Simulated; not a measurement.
**Diffusion barrier of O in SrTiO3**

How high is the barrier in SrTiO3 when O trades places with a neighbouring O vacancy? Supercell of 40 sites with charge +2; relaxed ends, then a climbing-image band.

Computed with an electronic-structure code (DFT PBE, scalar-relativistic, plane waves, PAW, unless a step's input says otherwise).

### 1 Starting point

It takes space group Pm-3m (No. 221, cubic). Conventional cell: a = 3.913 Å, b = 3.913 Å, c = 3.913 Å, α = 90.00°, β = 90.00°, γ = 90.00°. Sr (site symmetry m-3m) has 12 O at 2.77 Å as nearest neighbours. Around Ti (site symmetry m-3m) lie 6 O at 1.96 Å. Around O (site symmetry 4/mmm) lie 2 Ti at 1.96 Å and 4 Sr at 2.77 Å.

Structure file:

```cif
data_structure
_symmetry_space_group_name_H-M 'P 1'
_symmetry_Int_Tables_number 1
_cell_length_a 3.9127
_cell_length_b 3.9127
_cell_length_c 3.9127
_cell_angle_alpha 90.000
_cell_angle_beta 90.000
_cell_angle_gamma 90.000
_cell_volume 59.90
loop_
_atom_site_label
_atom_site_type_symbol
_atom_site_fract_x
_atom_site_fract_y
_atom_site_fract_z
_atom_site_occupancy
Sr1 Sr 0.00000 0.00000 0.00000 1
Ti1 Ti 0.50000 0.50000 0.50000 1
O1 O 0.50000 0.00000 0.50000 1
O2 O 0.50000 0.50000 0.00000 1
O3 O 0.00000 0.50000 0.50000 1
```

The structure comes from the Materials Project (structure only).

(A quick probe on a coarse mesh, which set the mesh and smearing, is not shown.)

### 3 Full relaxation

input.yaml reads:

```yaml
crystal:
  lattice:
    - [3.91270131, 0.0, 0.0]
    - [0.0, 3.91270131, 0.0]
    - [0.0, 0.0, 3.91270131]
  atoms:
    - { symbol: Sr, position: [0.0, 0.0, 0.0] }
    - { symbol: Ti, position: [0.5, 0.5, 0.5] }
    - { symbol: O, position: [0.5, 0.0, 0.5] }
    - { symbol: O, position: [0.5, 0.5, 0.0] }
    - { symbol: O, position: [0.0, 0.5, 0.5] }
basis:
  ecutwfc: 420
kpoints:
  mp_grid: { grid: [8, 8, 8] }
hamiltonian:
  xc: pbe
scf:
  occupations: { method: gaussian, width: 0.02 }
output:
  forces: true
  stress: true
  eigenvalues: true
relax:
  adjacent_minimum: "off"
  f_tol: 0.005
  max_steps: 80
  cell: { stress_tol: 0.05 }
```

Command:

```bash
> dft run input.yaml --threads 4 --pin off --max-ram 10240MiB --backend cpu --events-out ev --progress --plain --runs-dir out
```

The session goes on with these runs: the defect cell, relaxed; relaxing the second end; the band, a jump of 2.50 Å.

**Question.** What will these runs give? Wanted: relaxed cell; volume; formation energy; barrier forwards; barrier backwards; second end relative to first; highest image; neighbours of O at the start; at the top.

**Answer**, as computed:

| quantity | value |
| --- | --- |
| relaxed cell | a = 3.936 Å, b = 3.936 Å, c = 3.936 Å, α = 90.00°, β = 90.00°, γ = 90.00° |
| space group (0.01 Å) | Pm-3m (No. 221) |
| volume | 12.20 Å³/atom |
| formation energy (elements from runs with the same settings, not shown) | -3.14 eV/atom |
| barrier forwards | 0.40 eV |
| barrier backwards | 0.40 eV |
| second end relative to first | 0.000 eV |
| highest image | 1 of 0 to 2, climbing |
| band iterations | 14 |
| neighbours of O at the start; at the top | 1 Ti at 1.93 Å, 1 Ti at 2.03 Å; 1 Ti at 1.75 Å |

Relaxation raised the volume by 1.8 %. A measured lattice constant a of SrTiO3 is 3.9052 Å (300 K; ceramic; “Glass-like thermal conductivity in SrTiO3 thermoelectrics induced by A-site vacancies”, 2014, arxiv:1411.0410); the calculated 3.936 Å misses it by +0.8 %. 2 values of this kind are on record (3.9036 to 3.9052 Å); this one was drawn at random, those with a stated uncertainty first. That is the cell relaxed with PBE, without thermal expansion or zero-point motion. The barrier from the first end is 0.40 eV, 16 times kT at 300 K; with a typical attempt rate of 10^13 per second that is roughly 10^6 events a second. The two ends lie within 1 meV of each other. The input switches the test of curvatures off, so the top was not shown to be a first-order saddle. In a cell of 40 sites the barrier is good to about a tenth of an eV.

**Sources of the measured values.**

“Glass-like thermal conductivity in SrTiO3 thermoelectrics induced by A-site vacancies”, 2014, arxiv:1411.0410 reports, for a ceramic of SrTiO3 at 300 K: lattice constant a 3.9052 ± 0.0001 Å.

Wall time of the runs: PBE single point (5 atoms), 0.71 s; PBE cell relaxation (5 atoms), 6.5 s; PBE relaxation (2 runs, 39 atoms), 25 to 26 s each; PBE path search (39 atoms), 5.4 min. They ran on 4 threads of Arm Neoverse V1. This isn't a like-for-like benchmark. The hosts were shared with other jobs. The program was a development build.
